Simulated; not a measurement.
## NbB2 under changes of volume

One of the cells (9.089 Å³/atom); the others are scaled copies at fixed shape and fractional positions:

```
Nb B
1.0
     3.08600    0.00000    0.00000
    -1.54300    2.67255    0.00000
     0.00000    0.00000    3.30600
Nb B
1 2
Direct
  0.00000 0.00000 0.00000
  0.66667 0.33333 0.50000
  0.33333 0.66667 0.50000
```

```yaml
Program: an electronic-structure code
Functional: LDA
Potentials_or_basis: all-electron LAPW, scalar-relativistic
Cutoff: 274 eV (chosen from the basis error)
Basis_error_allowed: 0.002 eV/atom
k_mesh: 10 × 10 × 8
Occupations: fermi-dirac, width 0.05 eV
Spin: no spin polarisation
```

| volume (Å³/atom) | energy over the lowest point (meV/atom) | pressure (GPa) |
| --- | --- | --- |
| 8.543 | 18.29 | 15.5 |
| 8.725 | 5.05 | 8.0 |
| 8.907 | 0.00 | 1.1 |
| 9.089 | 2.35 | -5.1 |
| 9.271 | 11.38 | -10.7 |
| 9.452 | ? | ? |
| 9.634 | 46.98 | -20.3 |

Task: What does the run at 9.452 Å³/atom give?

Result: Energy over the lowest point 26.45 meV/atom; pressure -15.7 GPa.

Worked out: A Birch-Murnaghan fit of order 3 (a polynomial in V^(-2/3)) to the other rows has its minimum at 8.94 Å³/atom with B0 = V·E''(V) = 314 GPa and B' = 3.9 at fixed shape and positions, which overstates the stiffness. It gives 26.40 meV/atom at 9.452 Å³/atom, against the run's 26.45, and -dE/dV = -15.8 GPa, against -15.7.

Energies are extrapolated to zero smearing.

Timing: 7 timed runs behind this (LDA single point; inputs of 3 atoms) took 5 to 6 s of wall time each (median 5.5 s), on 2 threads of Arm Neoverse V2. Launch command: `dft run input.yaml --threads 2 --pin off --max-ram 8192MiB --backend cpu --events-out ev --progress --plain --runs-dir out`. The hosts were shared, so the times are rough. The program was a development build.
